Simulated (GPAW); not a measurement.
Crystal: Ti3Si.

```
Ti Si
1.0
     0.00000    3.14436    3.14436
     3.14436    0.00000    3.14436
     3.14436    3.14436    0.00000
Ti Si
3 1
Cartesian
  0.0000 0.0000 0.0000
  1.5722 1.5722 1.5722
  4.7165 4.7165 4.7165
  3.1444 3.1444 3.1444
```

The cell comes from a database or a generator and needn't be the stable form of this composition.

```yaml
Program: GPAW 26.7.0
Task: relaxation of cell and atoms
Functional: PBEsol
Potentials_or_basis: PAW data sets generated in the run's folder for this functional
Cutoff: 600 eV
Basis: pw
k_mesh: 7 × 7 × 7
Occupations: fermi-dirac, width 0.05 eV
Spin: no spin polarisation
```

At the start: pressure -5.1 GPa; volume 15.54 Å³/atom.

**Question.** How do energy, volume and symmetry change on relaxing?

**Answer.** Over 3 steps the energy falls by 7.0 meV/atom and the volume is 14.94 Å³/atom (-3.9 %); space group Fm-3m (No. 225, to 0.05 Å).

The path:
```csv
step,energy change (eV),largest force (eV/Å),pressure (GPa),volume (Å³)
1,0.0000,0.0000,-5.12,62.18
2,-0.0088,0.0000,-4.45,61.85
3,-0.0279,0.0000,0.19,59.77
```

Final structure:
```xyz
4
Lattice="0.0000 3.1032 3.1032 3.1032 0.0000 3.1032 3.1032 3.1032 0.0000" Properties=species:S:1:pos:R:3 pbc="T T T"
Ti    0.0000    0.0000    0.0000
Ti    1.5516    1.5516    1.5516
Ti    4.6548    4.6548    4.6548
Si    3.1032    3.1032    3.1032
```

Caveat: the real-space grid changes only in steps as the cell moves.

Cost: the PBEsol cell relaxation behind this (4 atoms in its input) needed 1.8 min of wall time on one thread of Arm Neoverse V2. The host was shared, so the time is rough.
